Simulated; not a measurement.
A (101) slab of TiGe2 (Fddd (No. 70)), 18 planes, outer planes Ge (top) and Ge (bottom), with 36 atoms (Ti12Ge24) in a surface cell of A = 43.139 Å², as cut from the bulk:

```xyz
36
Lattice="4.9400 0.0000 0.0000 0.0000 8.7325 0.0000 0.0000 0.0000 27.2207" Properties=species:S:1:pos:R:3 pbc="T T T"
Ge    2.4998    0.0000    7.5000
Ge    0.0298    6.5494    7.5000
Ti    1.2613    4.3663    8.2252
Ti    3.7313    2.1831    8.2252
Ge    0.0229    0.0000    8.9504
Ge    2.4929    6.5494    8.9504
Ge    3.7611    4.3663    9.6541
Ge    1.2911    2.1831    9.6541
Ti    2.5227    0.0000   10.3793
Ti    0.0526    6.5494   10.3793
Ge    1.2842    4.3663   11.1044
Ge    3.7542    2.1831   11.1044
Ge    0.0824    0.0000   11.8082
Ge    2.5524    6.5494   11.8082
Ti    3.7840    4.3663   12.5333
Ti    1.3140    2.1831   12.5333
Ge    2.5455    0.0000   13.2585
Ge    0.0755    6.5494   13.2585
Ge    1.3437    4.3663   13.9622
Ge    3.8138    2.1831   13.9622
Ti    0.1053    0.0000   14.6874
Ti    2.5753    6.5494   14.6874
Ge    3.8069    4.3663   15.4126
Ge    1.3369    2.1831   15.4126
Ge    2.6051    0.0000   16.1163
Ge    0.1351    6.5494   16.1163
Ti    1.3666    4.3663   16.8415
Ti    3.8366    2.1831   16.8415
Ge    0.1282    0.0000   17.5667
Ge    2.5982    6.5494   17.5667
Ge    3.8664    4.3663   18.2704
Ge    1.3964    2.1831   18.2704
Ti    2.6280    0.0000   18.9956
Ti    0.1579    6.5494   18.9956
Ge    1.3895    4.3663   19.7207
Ge    3.8595    2.1831   19.7207
```

These are results of DFT PBEsol, scalar-relativistic, plane waves, PAW, not measurements. Cutoff 420 eV; k points 7×4×1 on the computed 36-atom cell (Γ-centred); Gaussian smearing, width 0.10 eV; no spin polarisation. The cell repeats along c with a dipole correction in the vacuum.

Against the same 36 atoms in the bulk, the slab as cut lies 11.257 eV higher and the relaxed slab 9.954 eV higher.

(1) Work out the surface energy before and after relaxation.

(2) What is the ideal work of this cut, per area?

Results:

(1) The slab has two faces, so γ = (E_slab − N·E_bulk)/(2A), the mean of both. As cut: 11.257/(2 × 43.139) = 0.1305 eV/Å², and 1 eV/Å² = 16.02 J/m², so γ = 2.09 J/m². Relaxed: 9.954/(2 × 43.139) = 0.1154 eV/Å² = 1.85 J/m². Relaxation recovers 12 % of the cost of cutting.

(2) Griffith's ideal work is 2γ: 4.18 J/m² if the new faces stay rigid, 3.70 J/m² if they relax. Other cuts parallel to this plane can cost less. One thickness was run, 18 planes, so γ can still shift with it.

Wall times, where recorded: PBEsol single point (2 runs, 6 to 36 atoms), 3.2 s to 2.8 min each on 4 threads; PBEsol cell relaxation (6 atoms), 6.5 min on one thread; PBEsol relaxation (36 atoms), 31 min on 4 threads. They ran on various AMD EPYC and Arm Neoverse processors. Launch command of the longest: `dft run input.yaml --threads 4 --pin off --max-ram 10240MiB --backend cpu --events-out ev --progress --plain --runs-dir out`. Each time covers all that its run computed. The hosts were shared, and the program was a development build.
